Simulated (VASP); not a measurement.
# Li2S (Fm-3m) in VASP: reference runs

Aim: a first look at Li2S with PBE, on the cell as given and on a disturbed one.

Program: VASP 6.6.1. These are calculated values, not measurements. Logs are shortened: lines on timing, memory, paths and dates and some standing lists are left out, and cuts for length are marked.

**1. The crystal as given**

The structure is cubic, space group Fm-3m (No. 225). Conventional cell: a = 5.689 Å, b = 5.689 Å, c = 5.689 Å, α = 90.00°, β = 90.00°, γ = 90.00°. S (site symmetry m-3m) is surrounded by 8 Li at 2.46 Å. Around Li (site symmetry -43m) lie 4 S at 2.46 Å.

**2. Single point, PBE**

The input, INCAR:

```
SYSTEM = Li2S
ALGO = Normal ; EDIFF = 1E-7
ENCUT = 520 ; GGA = PE
ISIF = 2 ; ISMEAR = -1
LASPH = .True. ; LCHARG = .False.
LREAL = .False. ; LWAVE = .False.
NBANDS = 13 ; NELM = 100
PREC = Accurate ; SIGMA = 0.05
```

The input, KPOINTS:

```
k-points
0
Gamma
  8 8 8
  0 0 0
```

The input, POSCAR:

```
Li2S
1.0
    0.0000000000      2.8445000000      2.8445000000
    2.8445000000      0.0000000000      2.8445000000
    2.8445000000      2.8445000000      0.0000000000
S Li
1 2
Direct
    0.0000000000      0.0000000000      0.0000000000
    0.7500000000      0.7500000000      0.7500000000
    0.2500000000      0.2500000000      0.2500000000
```

Potentials or basis: VASP PAW PBE potentials, release 64 (S, Li_sv).

Run with:

```console
$ cat potpaw_PBE.64/S/POTCAR potpaw_PBE.64/Li_sv/POTCAR > POTCAR
$ mpirun -np 1 vasp_std > vasp.out
```

OUTCAR:

```text
SYSTEM = Li2S
   EDIFF = 1E-7
   ENCUT = 520
   GGA = PE
   ISIF = 2
   ISMEAR = -1
   LASPH = .True.
   LREAL = .False.
   NELM = 100
   PREC = Accurate

 ion  position               nearest neighbor table
   1  0.000  0.000  0.000-   2 2.46   2 2.46   2 2.46   2 2.46   3 2.46   3 2.46   3 2.46   3 2.46

   2  0.750  0.750  0.750-   1 2.46   1 2.46   1 2.46   1 2.46
   3  0.250  0.250  0.250-   1 2.46   1 2.46   1 2.46   1 2.46

  LATTYP: Found a face centered cubic cell.
 ALAT       =     5.6890000000

  Lattice vectors:

 A1 = (   0.0000000000,   2.8445000000,   2.8445000000)
 A2 = (   2.8445000000,   0.0000000000,   2.8445000000)
 A3 = (   2.8445000000,   2.8445000000,   0.0000000000)

Analysis of symmetry for initial positions (statically):
=====================================================================
 Subroutine PRICEL returns:
 Original cell was already a primitive cell.

 Routine SETGRP: Setting up the symmetry group for a
 face centered cubic supercell.

 Subroutine GETGRP returns: Found 48 space group operations
 (whereof 48 operations were pure point group operations)
 out of a pool of 48 trial point group operations.

The static configuration has the point symmetry O_h .

Analysis of symmetry for dynamics (positions and initial velocities):
=====================================================================
 Subroutine PRICEL returns:
 Original cell was already a primitive cell.

 Routine SETGRP: Setting up the symmetry group for a
 face centered cubic supercell.

 Subroutine GETGRP returns: Found 48 space group operations
 (whereof 48 operations were pure point group operations)
 out of a pool of 48 trial point group operations.

The dynamic configuration has the point symmetry O_h .

 Subroutine INISYM returns: Found 48 space group operations
 (whereof 48 operations are pure point group operations),
 and found     1 'primitive' translations

----------------------------------------------------------------------------------------

                                     Primitive cell

  volume of cell :      46.0307

  direct lattice vectors                    reciprocal lattice vectors
     0.000000000  2.844500000  2.844500000    -0.175777817  0.175777817  0.175777817
     2.844500000  0.000000000  2.844500000     0.175777817 -0.175777817  0.175777817
     2.844500000  2.844500000  0.000000000     0.175777817  0.175777817 -0.175777817

  length of vectors
     4.022730478  4.022730478  4.022730478     0.304456110  0.304456110  0.304456110

  position of ions in fractional coordinates (direct lattice)
     0.000000000  0.000000000  0.000000000
     0.750000000  0.750000000  0.750000000
     0.250000000  0.250000000  0.250000000

  ion indices of the primitive-cell ions
   primitive index   ion index
                 1           1
                 2           2
                 3           3

----------------------------------------------------------------------------------------

 KPOINTS: k-points

Automatic generation of k-mesh.
 Grid dimensions read from file:
 generate k-points for:    8    8    8

 Generating k-lattice:

  Cartesian coordinates                     Fractional coordinates (reciprocal lattice)
    -0.021972227  0.021972227  0.021972227     0.125000000  0.000000000  0.000000000
     0.021972227 -0.021972227  0.021972227     0.000000000  0.125000000  0.000000000
     0.021972227  0.021972227 -0.021972227     0.000000000  0.000000000  0.125000000

  Length of vectors
     0.038057014  0.038057014  0.038057014

  Shift w.r.t. Gamma in fractional coordinates (k-lattice)
     0.000000000  0.000000000  0.000000000

 Subroutine IBZKPT returns following result:
 ===========================================

 Found     29 irreducible k-points:

 Following reciprocal coordinates:
            Coordinates               Weight
  0.000000  0.000000  0.000000      1.000000
  0.125000  0.000000  0.000000      8.000000
  0.250000  0.000000  0.000000      8.000000
  0.375000  0.000000  0.000000      8.000000
  0.500000  0.000000  0.000000      4.000000
  0.125000  0.125000  0.000000      6.000000
[... 21 lines left out ...]
 -0.375000  0.500000  0.125000     12.000000
 -0.250000  0.500000  0.250000      6.000000
   k-points           NKPTS =     29   k-points in BZ     NKDIM =     29   number of bands    NBANDS=     13
   number of dos      NEDOS =    301   number of ions     NIONS =      3
   total plane-waves  NPLWV =  27000
   dimension x,y,z NGX =    30 NGY =   30 NGZ =   30
   dimension x,y,z NGXF=    60 NGYF=   60 NGZF=   60
   ions per type =               1   2
   NGX,Y,Z   is equivalent  to a cutoff of  12.40, 12.40, 12.40 a.u.
   NGXF,Y,Z  is equivalent  to a cutoff of  24.80, 24.80, 24.80 a.u.
 SYSTEM =  Li2S
   PREC   = accura    normal or accurate (medium, high low for compatibility)
   ISTART =      0    job   : 0-new  1-cont  2-samecut
   ICHARG =      2    charge: 1-file 2-atom 10-const
   ISPIN  =      1    spin polarized calculation?
   LNONCOLLINEAR =      F non collinear calculations
   LSORBIT =      F    spin-orbit coupling
   LASPH  =      T    aspherical Exc in radial PAW
   ENCUT  =  520.0 eV  38.22 Ry    6.18 a.u.   7.48  7.48  7.48*2*pi/ulx,y,z
   NELM   =    100;   NELMIN=  2; NELMDL= -5     # of ELM steps
   EDIFF  = 0.1E-06   stopping-criterion for ELM
   LREAL  =      F    real-space projection
   EDIFFG = 0.1E-05   stopping-criterion for IOM
   NSW    =      0    number of steps for IOM
   IBRION =     -1    ionic relax: 0-MD 1-quasi-New 2-CG
   NFREE  =      0    steps in history (QN), initial steepest desc. (CG)
   ISIF   =      2    stress and relaxation
   ISYM   =      2    0-nonsym 1-usesym 2-fastsym
   POTIM  = 0.5000    time-step for ionic-motion
   TEBEG  =    0.0;   TEEND  =   0.0 temperature during run
   PSTRESS=    0.0 pullay stress
   NELECT =      12.0000    total number of electrons
   NUPDOWN=      -1.0000    fix difference up-down
   EMIN   =  10.00;   EMAX   =-10.00  energy-range for DOS
   EFERMI =   0.00;   METHOD = LEGACY
   ISMEAR =    -1;   SIGMA  =   0.05  broadening in eV -4-tet -1-fermi 0-gaus
   EFERMI_NEDOS =   21; number of points for ismear=-14 and -15
   IALGO  =     38    algorithm
   IMIX   =      4    mixing-type and parameters
     AMIX     =   0.40;   BMIX     =  1.00
     AMIX_MAG =   1.60;   BMIX_MAG =  1.00
  volume/ion in A,a.u.               =      15.34       103.54
  Fermi-wavevector in a.u.,A,eV,Ry     =   1.045810  1.976294 14.880934  1.093718
  Thomas-Fermi vector in A             =   2.180621
   LORBIT       =      0    0 simple, 1 ext, 2 COOP (PROOUT), +10 PAW based schemes
   GGA     = PE    functional components
   LHFCALC =     F    Hartree Fock is set to
   AEXX    =    0.0000 exact exchange contribution
   IVDW    =     0    specifies the selected vdW correction
   LEPSILON=     F    determine dielectric tensor
   LRPA    =     F    only Hartree local field effects (RPA)
 non-spin polarized calculation
  energy-cutoff  :      520.00
  volume of cell :       46.03
 maximum number of plane-waves:      1254
 NGX is ok and might be reduce to    30
   NGX = 15   NGY = 15   NGZ = 15

 number of electron      11.9999991 magnetization

 Free energy of the ion-electron system (eV)
  ---------------------------------------------------
  ext. energy  EPLUGINS =         0.00000000
  ---------------------------------------------------
  free energy    TOTEN  =       -11.99552746 eV

  energy without entropy =      -11.99552746  energy(sigma->0) =      -11.99552746

 E-fermi :   2.5135     XC(G=0):  -8.5251

 val. band max:        1.4937527172   @ k =   0.0000   0.0000   0.0000
 cond. band min:       4.8791606391   @ k =   0.5000   0.5000   0.0000
 fundamental gap:      3.3854079219
 Fermi energy:         2.5135291243

 k-point     1 :       0.0000    0.0000    0.0000
  band No.  band energies     occupation
      1     -42.6779      2.00000
      2     -42.6345      2.00000
      3      -9.5415      2.00000
      4       1.4938      2.00000
      5       1.4938      2.00000
      6       1.4938      2.00000
      7       5.7938      0.00000
      8       7.7254      0.00000
      9       7.7254      0.00000
     10       7.7254      0.00000
     11      12.6854      0.00000
     12      12.6854      0.00000
     13      13.9443      0.00000

 k-point     2 :       0.1250    0.0000    0.0000
  band No.  band energies     occupation
      1     -42.6762      2.00000
      2     -42.6360      2.00000
      3      -9.4846      2.00000
      4       0.8958      2.00000
      5       1.4053      2.00000
      6       1.4053      2.00000
      7       6.2244      0.00000
      8       7.9620      0.00000
      9       7.9620      0.00000
     10       8.0802      0.00000
     11      11.7227      0.00000
     12      11.7227      0.00000
     13      14.0926      0.00000

 k-point     3 :       0.2500    0.0000    0.0000
  band No.  band energies     occupation
      1     -42.6712      2.00000
      2     -42.6404      2.00000
      3      -9.3383      2.00000
      4      -0.1987      2.00000
      5       1.2139      2.00000
      6       1.2139      2.00000
      7       6.8924      0.00000
      8       8.2882      0.00000
      9       8.2882      0.00000
     10       8.9312      0.00000
     11      11.3547      0.00000
     12      11.3547      0.00000
     13      14.5368      0.00000
[... 385 lines left out ...]
 k-point    28 :      -0.3750    0.5000    0.1250
  band No.  band energies     occupation
      1     -42.6601      2.00000
      2     -42.6500      2.00000
      3      -8.9736      2.00000
      4      -0.5828      2.00000
      5      -0.1157      2.00000
      6      -0.0610      2.00000
      7       5.6595      0.00000
      8       9.0902      0.00000
      9      10.7149      0.00000
     10      12.2116      0.00000
     11      12.8418      0.00000
     12      14.0774      0.00000
     13      14.1230      0.00000

 k-point    29 :      -0.2500    0.5000    0.2500
  band No.  band energies     occupation
      1     -42.6550      2.00000
      2     -42.6550      2.00000
      3      -8.9678      2.00000
      4      -0.3379      2.00000
      5      -0.3379      2.00000
      6      -0.2749      2.00000
      7       6.9759      0.00000
      8       8.7997      0.00000
      9      10.4114      0.00000
     10      10.4114      0.00000
     11      13.4491      0.00000
     12      13.4491      0.00000
     13      14.1598      0.00000

------------------------ aborting loop because EDIFF is reached ----------------------------------------

  FORCE on cell =-STRESS in cart. coord.  units (eV):
  Direction    XX          YY          ZZ          XY          YZ          ZX
  --------------------------------------------------------------------------------------
  -------------------------------------------------------------------------------------
  Total        0.0777752      0.0777752      0.0777752      0.0000000      0.0000000      0.0000000
  in kB        2.7070963      2.7070963      2.7070963      0.0000000      0.0000000      0.0000000
  external PRESSURE =       2.7070963 kB  Pullay stress =       0.0000000 kB

 VOLUME and BASIS-vectors are now :
 -----------------------------------------------------------------------------
  energy-cutoff  :      520.00
  volume of cell :       46.03
      direct lattice vectors                 reciprocal lattice vectors
     0.000000000  2.844500000  2.844500000    -0.175777817  0.175777817  0.175777817
     2.844500000  0.000000000  2.844500000     0.175777817 -0.175777817  0.175777817
     2.844500000  2.844500000  0.000000000     0.175777817  0.175777817 -0.175777817

 POSITION                                       TOTAL-FORCE (eV/Angst)
 -----------------------------------------------------------------------------------
      0.00000      0.00000      0.00000         0.000000      0.000000      0.000000
      4.26675      4.26675      4.26675        -0.000000     -0.000000     -0.000000
      1.42225      1.42225      1.42225         0.000000      0.000000      0.000000
 -----------------------------------------------------------------------------------
    total drift:                                0.000000     -0.000000      0.000000

  FREE ENERGIE OF THE ION-ELECTRON SYSTEM (eV)
  ---------------------------------------------------
  free  energy   TOTEN  =       -11.9955274635 eV

  energy  without entropy=      -11.9955274635  energy(sigma->0) =      -11.99552746
```

Run time: 25 s. Hardware: 1 thread of AMD EPYC 7R13 (Zen 3), shared host; peak memory 0.13 GiB.

Results:

| Quantity | Value |
| --- | --- |
| Free energy | -11.9955 eV |
| Band gap on the k mesh | 3.39 eV, indirect (least direct gap 4.30 eV) |

Levels at points of the mesh, in eV from the valence-band top:
```tsv
k point	band 4	band 5	band 6	band 7	band 8	band 9
(0.00, 0.00, 0.00)	0.00	0.00	0.00	4.30	6.23	6.23
(0.50, 0.00, 0.00)	-2.89	-0.51	-0.51	6.14	6.58	6.58
(0.50, 0.50, 0.00)	-2.17	-1.43	-1.43	3.39	7.11	11.13
```

Caveat: the cutoff is under 1.25 times the usual one of these potentials, so pressure, stress and relaxed cells hold a basis-set (Pulay) error.

**3. Single point, PBE (atoms moved at random, drawn with an rms of 0.05 Å)**

The input, INCAR:

```
PREC     = Accurate       # precision mode
ENCUT    = 520            # plane-wave cutoff, eV
EDIFF    = 1E-7           # SCF threshold, eV
ISMEAR   = -1             # smearing method
SIGMA    = 0.05           # smearing width, eV
LREAL    = F              # projectors in reciprocal space
LASPH    = T              # aspherical terms in the spheres
NELM     = 80             # most SCF steps
ALGO     = Normal         # electronic algorithm
ISIF     = 2              # what is computed and relaxed
LWAVE    = F              # write WAVECAR
LCHARG   = F              # write CHGCAR
GGA      = PE             # functional
NBANDS   = 13             # bands
```

The input, KPOINTS:

```
Automatic mesh
0
Gamma
  8 8 8
```

The input, POSCAR:

```
Li2S
1.0
    0.0000000000      2.8445000000      2.8445000000
    2.8445000000      0.0000000000      2.8445000000
    2.8445000000      2.8445000000      0.0000000000
S Li
1 2
Direct
    0.0003060000     -0.0040200000      0.0157190000
    0.7373520000      0.7486700000      0.7492460000
    0.2484760000      0.2582590000      0.2447940000
```

Potentials or basis: VASP PAW PBE potentials, release 64 (S, Li_sv).

Run with:

```console
$ cat potpaw_PBE.64/S/POTCAR potpaw_PBE.64/Li_sv/POTCAR > POTCAR
$ mpirun -np 1 vasp_std > vasp.out
```

Wall time 3.5 min (1 thread of AMD EPYC 7R13 (Zen 3), shared host); peak memory 0.22 GiB.

It converged, with:

```
Free energy            : -11.9804 eV
Largest force          : 0.285 eV/Å
Band gap on the k mesh : 3.33 eV, indirect (least direct gap 4.25 eV)
```

Forces in eV/Å, atoms in the order of the input:
```
S   -0.094 -0.269  0.012
Li   0.072  0.168  0.086
Li   0.022  0.101 -0.098
```

Levels at points of the mesh, in eV from the valence-band top:
| k point | band 3 | band 4 | band 5 | band 6 | band 7 | band 8 | band 9 | band 10 |
| --- | --- | --- | --- | --- | --- | --- | --- | --- |
| (0.00, 0.00, 0.00) | -11.08 | -0.09 | -0.06 | 0.00 | 4.25 | 6.17 | 6.20 | 6.23 |
| (0.50, 0.00, 0.00) | -10.65 | -2.94 | -0.59 | -0.51 | 6.06 | 6.52 | 6.64 | 8.40 |
| (0.00, 0.50, 0.00) | -10.65 | -2.94 | -0.60 | -0.50 | 6.06 | 6.51 | 6.64 | 8.40 |
| (0.00, 0.00, 0.50) | -10.65 | -2.93 | -0.61 | -0.51 | 6.09 | 6.45 | 6.60 | 8.37 |
| (0.50, 0.50, 0.50) | -10.64 | -2.92 | -0.60 | -0.55 | 6.11 | 6.44 | 6.52 | 8.35 |
| (0.50, 0.50, 0.00) | -10.52 | -2.22 | -1.51 | -1.43 | 3.33 | 7.03 | 11.07 | 11.15 |
| (0.00, 0.50, 0.50) | -10.52 | -2.22 | -1.48 | -1.46 | 3.33 | 7.03 | 11.08 | 11.12 |
| (0.50, 0.00, 0.50) | -10.52 | -2.22 | -1.49 | -1.47 | 3.35 | 7.06 | 11.06 | 11.10 |

Caveat: the cutoff is under 1.25 times the usual one of these potentials, so pressure, stress and relaxed cells hold a basis-set (Pulay) error. A k mesh can miss the band edges.
